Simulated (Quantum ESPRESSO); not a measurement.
**SiC (Moissanite 3C): dielectric tensor with LDA**

**Experimental background.**

“Infrared properties of SiC particles”, 1999, arxiv:astro-ph/9903031 quotes, for a bulk crystal of SiC: high-frequency dielectric constant 6.49.

SiC (Moissanite 3C):

```
Si C
1.0
     0.00000    2.17900    2.17900
     2.17900    0.00000    2.17900
     2.17900    2.17900    0.00000
Si C
1 1
Direct
  0.00000 0.00000 0.00000
  0.75000 0.75000 0.75000
```

```json
{
 "Program": "Quantum ESPRESSO 7.5",
 "Task": "dielectric tensor",
 "Functional": "LDA",
 "Potentials or basis": "GBRV 1.5 LDA",
 "Cutoff": "612 eV",
 "Density cutoff": "4898 eV",
 "k mesh": "8 × 8 × 8, shifted",
 "Occupations": "fermi-dirac, width 0.05 eV",
 "Spin": "no spin polarisation",
 "Form of the LDA correlation": "PZ81",
 "Mixing beta": "0.5",
 "Most SCF iterations": "120",
 "SCF threshold": "4e-10 Ry"
}
```

| Quantity | Value |
| --- | --- |
| Pressure | -4.5 GPa |
| Electronic dielectric tensor (diagonal) | 6.97 |
| Born charges (mean of the diagonal) | Si +2.72; C -2.72 e |

Levels at points of the mesh, in eV from the valence-band top:
```csv
k point,band 2,band 3,band 4,band 5,band 6,band 7
"(0.06, 0.06, 0.06)",-0.37,0.00,0.00,6.50,7.31,7.35
```

Electronic dielectric tensor:
```
6.97 0.00 0.00
0.00 6.97 0.00
0.00 0.00 6.97
```

Born effective charge tensors (e):
atom 1, Si
```
2.72 0.00 0.00
0.00 2.72 0.00
0.00 0.00 2.72
```
atom 2, C
```
-2.72  0.00  0.00
 0.00 -2.72  0.00
 0.00  0.00 -2.72
```

Run time: 40 s on 1 thread of Arm Neoverse V1, on a shared host, peak memory 0.09 GiB.

Against the measured high-frequency dielectric constant of SiC, 6.49 (quoted in “Infrared properties of SiC particles”, 1999, arxiv:astro-ph/9903031), the calculated 6.97 is off by +7.4 %.

Caveat: the cell is more than 3 GPa from zero pressure, which shifts response properties.
